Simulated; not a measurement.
**Field gradients along an isostructural series (Pnma)**

Computed with an electronic-structure code: DFT, PBE, plane waves and PAW, scalar-relativistic, 420 eV cutoff. The cells come from the COD and the Materials Project (computed, not necessarily observed phases), with the atoms as given or relaxed (PBE, cell held). Spin–orbit coupling is left out, which moves gradients at and beside heavy atoms (Ba) by some per cent and at some sites by far more. All compounds take space group Pnma with the same Wyckoff sites and nearly the same cell shape, and differ in the element M (F, H, Br). Sites are named by their Wyckoff letter. V_zz in 10²¹ V/m².

```
 M  compound        source       cell edges (Å)  first shell of Ba on c  Ba on c: V_zz (η)
 F      BaF2            MP  6.714, 4.053, 7.979      9 F at 2.61–3.02 Å                  ?
 H      BaH2            MP  6.843, 4.178, 7.891      9 H at 2.61–3.02 Å        5.09 (0.88)
Br     BaBr2  COD, relaxed  8.276, 4.956, 9.919     9 Br at 3.22–3.79 Å       -4.31 (0.68)
```

Task: Estimate the values withheld for BaF2.

Result: Ba on c: -7.31 (0.77).

Cost: 3 timed runs behind this (inputs of 12 atoms) took 11 s to 1.9 min of wall time each, on one thread of Arm Neoverse V1 or Arm Neoverse V2 (where recorded). Some hosts were shared, so the times are rough. The program was a development build.
